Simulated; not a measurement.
**MgCl2: what symmetry allows forces and stress to be**

```yaml
crystal:
  lattice:
    - [3.64100, 0.00000, 0.00000]
    - [-1.82050, 3.15320, 0.00000]
    - [0.00000, 0.00000, 5.92700]
  atoms:
    - { symbol: Mg, position: [0.00000, 0.00000, 0.00000] }
    - { symbol: Cl, position: [0.33333, 0.66667, 0.23000] }
    - { symbol: Cl, position: [0.68094, 0.36188, 0.77000] }
```

Theory: DFT PBE, scalar-relativistic, plane waves, PAW.

Settings: cutoff 420 eV, Γ-centred mesh 9×9×4 on the computed 3-atom cell, Gaussian smearing of 0.02 eV; no spin polarisation.

This distorted cell has space group Cm, with 2 operations.

**Question.** Without a calculation: in which directions can each atom feel a force?

**Answer.** A force must be left unchanged by every operation that keeps its atom in place, so it lies in the space that those operations leave fixed. Atoms that the group maps onto each other feel forces of one size.
```
atom site symmetry operations at the site equivalent to atom allowed force (Cartesian)
 Mg1              m                       2                   1  in the plane normal to (1.00, 0.00, 0.00)
 Cl2              m                       2                   2  in the plane normal to (1.00, 0.00, 0.00)
 Cl3              m                       2                   3  in the plane normal to (1.00, 0.00, 0.00)
```

That leaves 6 independent force components of 9, tied by 2 conditions that the forces sum to zero, so 4 remain. A relaxation in this cell that keeps the symmetry moves the atoms in these directions alone.

**Question.** And the stress tensor?

**Answer.** It must be invariant under the point group, which leaves 4 independent components: xz, xy vanish.

**Question.** Do the computed values obey this?

**Answer.** Yes. Forces (eV/Å):
```
Mg1  0.000  0.211  0.035
Cl2  0.000  0.050  0.073
Cl3  0.000 -0.261 -0.108
```

Stress (GPa, compression positive, xx yy zz yz xz xy): 1.35 1.59 1.83 0.94 0.00 0.00. The program imposes the same operations on density, forces and stress, so this confirms the analysis and is no independent test of the calculation.

 The cell holds layers, and where no dispersion correction was added their binding is poorly described.

This form isn't the usual stable structure of the compound.

Cost: the PBE single point behind this (3 atoms in its input) took 6.8 s of wall time on one thread (processor not recorded). The command was `dft run input.yaml --threads 1 --pin off --max-ram 1331MiB --backend cpu --events-out ev --progress --plain --runs-dir out`. The program was a development build.
